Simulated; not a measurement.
# Ni3Pt: magnetic order and moments

One table from this session's results is given with a row withheld; the runs are named, their logs left out.

Computed with an electronic-structure code (DFT PBE, scalar-relativistic, plane waves, PAW, unless a step's input says otherwise).

1 further run of the same task is left out (it didn't finish).

## The starting structure

The structure is cubic, space group Pm-3m (No. 221). Conventional cell: a = 3.625 Å, b = 3.625 Å, c = 3.625 Å, α = 90.00°, β = 90.00°, γ = 90.00°. Ni (site symmetry 4/mmm) has 8 Ni at 2.56 Å and 4 Pt at 2.56 Å as nearest neighbours. Pt (site symmetry m-3m) has 12 Ni at 2.56 Å as nearest neighbours.

Coordinates:

```cif
data_structure
_symmetry_space_group_name_H-M 'Pm-3m'
_symmetry_Int_Tables_number 221
_cell_length_a 3.6246
_cell_length_b 3.6246
_cell_length_c 3.6246
_cell_angle_alpha 90.000
_cell_angle_beta 90.000
_cell_angle_gamma 90.000
_cell_volume 47.62
loop_
_atom_site_label
_atom_site_type_symbol
_atom_site_symmetry_multiplicity
_atom_site_Wyckoff_symbol
_atom_site_fract_x
_atom_site_fract_y
_atom_site_fract_z
_atom_site_occupancy
Ni1 Ni 3 c 0.50000 0.00000 0.50000 1
Pt1 Pt 1 a 0.00000 0.00000 0.00000 1
```

Source of the structure: the Materials Project (structure only). It is taken as it stands there.

Set-up of the first run:

Input file input.yaml:

```yaml
crystal:
  lattice:
    - [3.62456679, 0.0, 0.0]
    - [0.0, 3.62456679, 0.0]
    - [0.0, 0.0, 3.62456679]
  atoms:
    - { symbol: Ni, position: [0.5, 0.0, 0.5], spin: 2.0 }
    - { symbol: Ni, position: [0.0, 0.5, 0.5], spin: 2.0 }
    - { symbol: Ni, position: [0.5, 0.5, 0.0], spin: 2.0 }
    - { symbol: Pt, position: [0.0, 0.0, 0.0], spin: 1.0 }
basis:
  ecutwfc: 420
kpoints:
  mp_grid: { grid: [6, 6, 6] }
hamiltonian:
  xc: pbe
scf:
  occupations: { method: gaussian, width: 0.1 }
output:
  forces: true
  stress: true
  eigenvalues: true
  populations: true
magnetization:
  spin_polarized: true
```

Among the steps run: A first look at the start; Base run on a denser mesh; Magnetic start: no spin polarisation; Magnetic start: ferromagnetic; Start: large parallel starting moments; Start: ferrimagnetic in the cell, signs ++--; Magnetic start: ferrimagnetic in the cell, signs ++-+; Magnetic start: ferrimagnetic in the cell, signs +++-; Start: antiferromagnetic, doubled cell, propagation vector (0, 0, 1/2); Magnetic start: antiferromagnetic, doubled cell, propagation vector (0, 1/2, 1/2); Start: antiferromagnetic, doubled cell, propagation vector (1/2, 1/2, 1/2); Start: small parallel starting moments.

One table of the session follows, with a row left open; its other results are not shown here.

It belongs to the step «Which state is lowest». 

| start | energy above the lowest (meV/atom) | pressure (GPa) |
| --- | --- | --- |
| ferromagnetic | 0.00 | 5.7 |
| large parallel starting moments | 0.00 | 5.7 |
| ferrimagnetic in the cell, signs ++-- | 0.00 | 5.7 |
| ferrimagnetic in the cell, signs ++-+ | 0.00 | 5.7 |
| ferrimagnetic in the cell, signs +++- | 0.00 | 5.7 |
| small parallel starting moments | 0.00 | 5.7 |
| antiferromagnetic, doubled cell, propagation vector (1/2, 1/2, 1/2) | 30.0 | 4.0 |
| antiferromagnetic, doubled cell, propagation vector (0, 0, 1/2) | ? | ? |
| no spin | 31.2 | 3.6 |
| antiferromagnetic, doubled cell, propagation vector (0, 1/2, 1/2) | 31.2 | 3.6 |

**Question.** Estimate the row for antiferromagnetic, doubled cell, propagation vector (0, 0, 1/2).

**Answer.** energy above the lowest (meV/atom): 30.5; pressure (GPa): 3.8. In the column «energy above the lowest (meV/atom)» it lies between antiferromagnetic, doubled cell, propagation vector (1/2, 1/2, 1/2) (30.0) and no spin (31.2).

To keep in mind: Only these starts were tried, so a lower state is not ruled out. Warnings in the runs' records: seeded moment not kept.

Run times: 12 of the runs behind this (PBE single point; inputs of 4 to 8 atoms) needed 8.7 s to 8.7 min of wall time each (median 38 s), on 2 threads (processor not recorded). The program was a development build.
